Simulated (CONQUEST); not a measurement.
## CdI2 under changes of volume

One of the cells (35.663 Å³/atom); the others are scaled copies at fixed shape and fractional positions:

```
I Cd
1.0
     4.24400    0.00000    0.00000
     0.00000    6.85900    0.00000
     0.00000    0.00000    7.35082
I Cd
4 2
Direct
  0.00000 0.75080 0.33333
  0.50000 0.75080 0.83333
  0.00000 0.24920 0.66667
  0.50000 0.24920 0.16667
  0.00000 0.00000 0.00000
  0.50000 0.00000 0.50000
```

```yaml
Program: CONQUEST 1.3
Functional: PBEsol
Potentials_or_basis: PseudoDojo NC PBEsol, DZP, grid of 40 × 64 × 72 points
k_mesh: 6 × 4 × 4
Occupations: fermi-dirac, width 0.05 eV
Spin: no spin polarisation
```

| volume (Å³/atom) | energy over the lowest point (meV/atom) | pressure (GPa) | gap on the mesh (eV) | largest force (eV/Å) |
| --- | --- | --- | --- | --- |
| 33.523 | 13.83 | 2.4 | 2.43 | 0.478 |
| 34.237 | 5.56 | 1.4 | 2.42 | 0.341 |
| 34.950 | ? | ? | ? | ? |
| 35.663 | 0.00 | -0.1 | 2.38 | 0.100 |
| 36.377 | 1.90 | -0.7 | 2.36 | 0.014 |
| 37.090 | 6.60 | -1.3 | 2.34 | 0.108 |
| 37.803 | 13.69 | -1.8 | 2.31 | 0.199 |

Task: What does the run at 34.950 Å³/atom give?

Result: Energy over the lowest point 1.09 meV/atom; pressure 0.6 GPa; gap on the mesh 2.40 eV; largest force 0.209 eV/Å.

Worked out: A Birch-Murnaghan fit of order 3 (a polynomial in V^(-2/3)) to the other rows has its minimum at 35.55 Å³/atom with B0 = V·E''(V) = 35 GPa and B' = 4.4 at fixed shape and positions, which overstates the stiffness. It gives 1.08 meV/atom at 34.950 Å³/atom, against the run's 1.09, and -dE/dV = 0.6 GPa, against 0.6. A parabola through the other rows of the gap, of slope -0.866 eV per unit of ln V there, gives 2.40 eV, against the run's 2.40.

Energies are extrapolated to zero smearing.

Caveats: spin-orbit coupling is left out, which moves the levels of the heavy elements; this functional lacks dispersion, which binds the layers, so the pressure and a relaxed spacing across them are unreliable; the basis of atomic orbitals isn't converged, which shifts pressures, moduli and gaps.

A mesh can miss the band edges.

Cost: 7 timed runs behind this (PBEsol equation of state) needed 68 to 75 s of wall time each (median 73 s), on one thread of Intel Xeon at 2.5 GHz (Skylake/Cascade Lake). Launch command: `OMP_NUM_THREADS=1 Conquest`. The hosts were shared with other jobs.
